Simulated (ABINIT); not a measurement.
The system is ZrTiN2.

```
Zr Ti N
1.0
     3.15874    0.00000    0.00000
     0.00000    3.15874    0.00000
     0.00000    0.00000    4.45966
Zr Ti N
1 1 2
Direct
  0.00000 0.00000 0.00000
  0.50000 0.50000 0.50000
  0.50000 0.50000 0.00000
  0.00000 0.00000 0.50000
```

The cell comes from a database or a generator and needn't be the stable form of this composition.

- Program: ABINIT 10.8.3 (patched build)
- Task: relaxation of cell and atoms
- Functional: PBEsol
- Potentials or basis: PseudoDojo NC SR PBEsol v0.4.1 standard
- Cutoff: 1143 eV
- k mesh: 7 × 7 × 5
- Occupations: fermi-dirac, width 0.05 eV
- Spin: no spin polarisation

At the start: pressure -10.0 GPa; volume 11.12 Å³/atom.

Task: How do energy, volume and symmetry change on relaxing?

Result: Over 4 steps the energy falls by 14.1 meV/atom and the volume is 10.69 Å³/atom (-3.9 %); space group P4/mmm (No. 123, to 0.05 Å).

Step by step:
```csv
step,energy change (eV),largest force (eV/Å),pressure (GPa),volume (Å³)
1,0.0000,0.0000,-9.96,44.50
2,-0.0532,0.0000,-2.35,43.16
3,-0.0563,0.0000,0.16,42.76
4,-0.0563,0.0000,0.03,42.78
```

Final structure:
```
CELL_PARAMETERS angstrom
3.12276 0.00000 0.00000
0.00000 3.12276 0.00000
0.00000 0.00000 4.38686
ATOMIC_POSITIONS crystal
Zr 0.00000 0.00000 0.00000
Ti 0.50000 0.50000 0.50000
N 0.50000 0.50000 0.00000
N 0.00000 0.00000 0.50000
```

Run time: the PBEsol cell relaxation behind this (4 atoms in its input) took 2.4 min on 4 MPI ranks of Arm Neoverse V2. The command was `mpirun --bind-to none -np 4 abinit run.abi > log 2>&1`. The host was shared with other jobs, which can slow a run.
